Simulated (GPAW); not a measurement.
Input of a GPAW 26.7.0 run:

The input run.py:

```python
from ase import Atoms
from ase.dft.bandgap import bandgap
from ase.io import write
from ase.units import GPa
from gpaw import GPAW, PW, setup_paths

setup_paths.insert(0, '.')

atoms = Atoms(['Pb', 'Hf', 'O', 'O', 'O'],
              cell=[[4.155481, 0.0, 0.0],
                    [0.0, 4.155481, 0.0],
                    [0.0, 0.0, 4.155481]],
              scaled_positions=[[0.0, 0.0, 0.0],
                                [0.5, 0.5, 0.5],
                                [0.5, 0.5, 0.0],
                                [0.5, 0.0, 0.5],
                                [0.0, 0.5, 0.5]],
              pbc=True)

calc = GPAW(mode=PW(800),
            xc='PBEsol',
            kpts={'size': (7, 7, 7), 'gamma': True},
            occupations={'name': 'fermi-dirac', 'width': 0.05},
            setups={'Hf': ':d,4.0'},
            nbands=38,
            convergence={'density': 1e-05, 'energy': 1e-05},
            maxiter=150,
            txt='gpaw.txt')
atoms.calc = calc
energy = atoms.get_potential_energy()
forces = atoms.get_forces()
stress = atoms.get_stress()
calc.write('gs.gpw')
write('result.traj', atoms)
print(f'Energy: {energy:.6f} eV')
print('Forces (eV/A):')
print(forces.round(4))
print('Stress (GPa):', (stress / GPa).round(3))
print('Fermi level:', round(calc.get_fermi_level(), 4), 'eV')
print(f'Gap: {bandgap(calc)[0]:.4f} eV, direct: {bandgap(calc, direct=True)[0]:.4f} eV')

path = atoms.cell.bandpath('GXMGRX,MR', npoints=100, eps=1e-4)
bs_calc = calc.fixed_density(kpts=path, symmetry='off', nbands=56,
                             convergence={'bands': 'CBM+6.0', 'eigenstates': 1e-6}, txt='bands.txt')
bs = bs_calc.band_structure()
bs.write('bs.json')
print(f'Gap on the path: {bandgap(bs_calc)[0]:.4f} eV')
```

Potentials or basis: PAW data sets generated in the run's folder for this functional, pw.

Launch:

```console
$ gpaw-setup -f PBEsol Hf O Pb
$ OMP_NUM_THREADS=1 python run.py
```

(1) Estimate the pressure.

(2) Estimate the band gap along the path.

Answers

(1) 1.0 GPa.

(2) 2.26 eV, indirect (least direct gap 2.31 eV).

Caveat: spin-orbit coupling is left out, which moves the levels of the heavy elements.

Time and hardware: the PBEsol+U band structure behind this (5 atoms in its input) needed 3.6 min on one thread of Arm Neoverse V2. The host was shared with other jobs.
